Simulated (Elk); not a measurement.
TiNi: near-edge spectrum at the Ni L3 edge

```yaml
crystal:
  lattice:
    - [3.01500, 0.00000, 0.00000]
    - [0.00000, 3.01500, 0.00000]
    - [0.00000, 0.00000, 3.01500]
  atoms:
    - { symbol: Ti, position: [0.50000, 0.50000, 0.50000] }
    - { symbol: Ni, position: [0.00000, 0.00000, 0.00000] }
```

Atoms are numbered in the order listed.

The geometry is COD entry 1100132, unchecked; take it as a test cell.

The calculation used Elk 11.2.3 with local patches, DFT, PBE, all-electron APW+lo, Dirac cores, scalar-relativistic bands with second-variational spin-orbit coupling.

The runs use a Γ-centred 11×11×11 k mesh, Fermi–Dirac smearing of 0.272 eV, R·Kmax = 8 on the mean sphere radius, lmax = 10, spin-polarised from start moments Ni2 up (the moments died away, and the run ended non-magnetic); no run of a second program bears this one out, and levels, gaps and moments can depend on Elk's basis and start; second-variational spin–orbit splittings of p shells run somewhat low.

The Ni 2p shell is put among the bands by a local orbital, and Im ε is summed over dipole transitions between independent particles: no core hole and no many-body shifts, Lorentzian width 0.27 eV, then smoothed by a Gaussian of σ = 0.45 eV. The mean is that of the xx, yy and zz components. Energies count from the threshold (the core level to the lowest empty state), 831 eV on the Kohn–Sham scale; measured edges lie higher. Transitions from the deeper spin–orbit partner start 17.3 eV higher and lie outside the range shown. Heights depend on the basis, and the smearing of the occupations adds weight just under the threshold. Peak positions grow less certain, by 1 to 2 eV, past some 12 eV over an onset, and fine ripples come from the finite k mesh.

Intensity scaled to 100 at the maximum of the mean:

```json
{"E − threshold (eV)": "-1.4", "mean": "12"}
{"E − threshold (eV)": "-0.7", "mean": "38"}
{"E − threshold (eV)": "0.1", "mean": "87"}
{"E − threshold (eV)": "0.8", "mean": "94"}
{"E − threshold (eV)": "1.6", "mean": "73"}
{"E − threshold (eV)": "2.3", "mean": "69"}
{"E − threshold (eV)": "3.0", "mean": "39"}
{"E − threshold (eV)": "3.8", "mean": "20"}
{"E − threshold (eV)": "4.5", "mean": "16"}
{"E − threshold (eV)": "5.3", "mean": "14"}
{"E − threshold (eV)": "6.0", "mean": "11"}
{"E − threshold (eV)": "6.8", "mean": "10"}
{"E − threshold (eV)": "7.5", "mean": "13"}
{"E − threshold (eV)": "8.3", "mean": "20"}
{"E − threshold (eV)": "9.0", "mean": "21"}
{"E − threshold (eV)": "9.7", "mean": "20"}
{"E − threshold (eV)": "10.5", "mean": "20"}
{"E − threshold (eV)": "11.2", "mean": "20"}
{"E − threshold (eV)": "12.0", "mean": "20"}
{"E − threshold (eV)": "12.7", "mean": "21"}
{"E − threshold (eV)": "13.5", "mean": "20"}
{"E − threshold (eV)": "14.2", "mean": "25"}
{"E − threshold (eV)": "15.0", "mean": "30"}
{"E − threshold (eV)": "15.7", "mean": "29"}
```

Problem. List the distinct peaks of the mean spectrum (prominence of 5 units or more within this range), on the full energy grid.

Solution. 0.4 eV (100).

Timing: the Elk run behind this (2 atoms in its input) took 33 min (wall time) on one thread of Arm Neoverse N1. Launch command: `OMP_NUM_THREADS=1 elk`. The host was shared, so the time is rough.
